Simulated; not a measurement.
# FeP: the effect of starting spin order

FeP:

```
Fe P
1.0
     5.18700    0.00000    0.00000
     0.00000    3.09300    0.00000
     0.00000    0.00000    5.79300
Fe P
4 4
Cartesian
  2.5676 2.3197 1.7379
  2.6194 0.7732 4.0551
  0.0259 0.7732 4.6344
  5.1611 2.3197 1.1586
  1.6080 2.3197 5.3875
  3.5790 0.7732 0.4055
  0.9855 0.7732 2.4910
  4.2015 2.3197 3.3020
```

Alike in all runs:

| Item | Value |
| --- | --- |
| Program | unnamed code |
| Task | single point |
| Functional | PBE |
| Potentials or basis | built-in PAW |
| Cutoff | 420 eV (not typed: the program's choice for these potentials) |
| k mesh | 5 × 9 × 5 |
| Occupations | fermi-dirac, width 0.05 eV |

| starting spin order | spin | starting moments | energy over the lowest run (meV/atom) | pressure (GPa) | largest force (eV/Å) | final net moment (μB) | final largest site moment (μB) |
| --- | --- | --- | --- | --- | --- | --- | --- |
| spin off | no spin polarisation | - | ? | ? | ? | ? | ? |
| afm | collinear spin, antiferromagnetic start | [3.0, -3.0, 3.0, -3.0, 0.0, 0.0, 0.0, 0.0] μB | 0.0 | -4.9 | 0.27 | 0.00 | 0.72 |
| ferri | collinear spin, ferrimagnetic start | [3.0, -1.5, 3.0, -1.5, 0.0, 0.0, 0.0, 0.0] μB | 0.0 | -4.9 | 0.27 | 0.00 | 0.72 |

Q: What does the run with starting spin order spin off give?

A: Energy over the lowest run 26.6 meV/atom; pressure -6.4 GPa; largest force 0.33 eV/Å; final net moment 0.00 μB; final largest site moment 0.00 μB.

Time and hardware: 3 timed runs behind this (PBE single point; inputs of 8 atoms) needed 4.5 to 24 s of wall time each, on 4 threads of Arm Neoverse V1. Launch command: `dft run input.yaml --threads 4 --pin off --max-ram 11264MiB --backend cpu --events-out ev --progress --plain --runs-dir out`. The hosts were shared, and the program was a development build.
